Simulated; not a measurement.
Tuning gaps by epitaxial strain

Plane-wave DFT, PBE, scalar-relativistic PAW potentials, cutoff 420 eV, no spin-orbit coupling; no spin polarisation. Equal strain along a and b of the conventional cell, c and the atoms relaxed; gaps sought over the whole zone.

| crystal | strain: gap (eV) |
| --- | --- |
| SiC (F-43m) | -3.0 %: 1.067; -2.0 %: 1.172; -1.0 %: 1.273; +0.0 %: 1.373; +1.0 %: 1.214; +2.0 %: 1.063; +3.0 %: 0.920 |
| AlN (P6_3mc) | -4.5 %: 4.438; -3.0 %: 4.410; -1.5 %: 4.333; +0.0 %: 4.034; +1.5 %: 3.735; +3.0 %: 3.445; +4.5 %: 3.168 |
| GaN (F-43m) | -4.5 %: 1.658; -3.0 %: 1.625; -1.5 %: 1.585; +0.0 %: 1.541; +1.5 %: 1.362; +3.0 %: 1.194; +4.5 %: 1.035 |
| Cu₂O (Pn-3m) | -3.0 %: 0.418; -2.0 %: 0.440; -1.0 %: 0.459; +0.0 %: 0.476; +1.0 %: 0.428; +2.0 %: 0.382; +3.0 %: 0.339 |
| ZnS (P6_3mc) | -3.0 %: 2.071; -2.0 %: 2.092; -1.0 %: 2.093; +0.0 %: 2.081; +1.0 %: 2.052; +2.0 %: 1.961; +3.0 %: 1.867 |

Q: What are the slopes on either side of zero strain, and why can they differ?

A: SiC (F-43m) +100 and -159; AlN (P6_3mc) -199 and -199; GaN (F-43m) -29 and -119; Cu₂O (Pn-3m) +17 and -48; ZnS (P6_3mc) -12 and -29 meV per % (over the first step on the compressive side, then on the tensile side; a positive slope means the gap grows as the plane is stretched). The slope drops from the first side to the second in SiC (F-43m), GaN (F-43m), Cu₂O (Pn-3m), ZnS (P6_3mc). The gap is the smallest distance between any valence top and conduction valley, so its slope drops where another pair takes over. In SiC (F-43m), GaN (F-43m), Cu₂O (Pn-3m) the shear part of the strain lowers the cubic symmetry and splits a degenerate band edge or a set of equal valleys, and whichever member moves into the gap sets it on each side of zero. In ZnS (P6_3mc) the strain keeps the symmetry, so nothing splits at zero; most likely two bands or valleys cross within a step of it. Relaxations kept the strained cell's symmetry, so distortions at large strain weren't sought, and coherent films seldom hold more than 2 to 3 %. Splitting by shear is how strain cuts scattering and transport mass in Si and Ge channels; masses under strain weren't computed. The slope of one pair of band edges is as a rule more reliable than the Kohn–Sham gap, while the strain at which pairs cross shifts with the functional.

Cost: about 18 core-minutes for the runs cited, on AMD EPYC 9R45 (Zen 5), Arm Neoverse V1, Arm Neoverse V2 (shared hosts).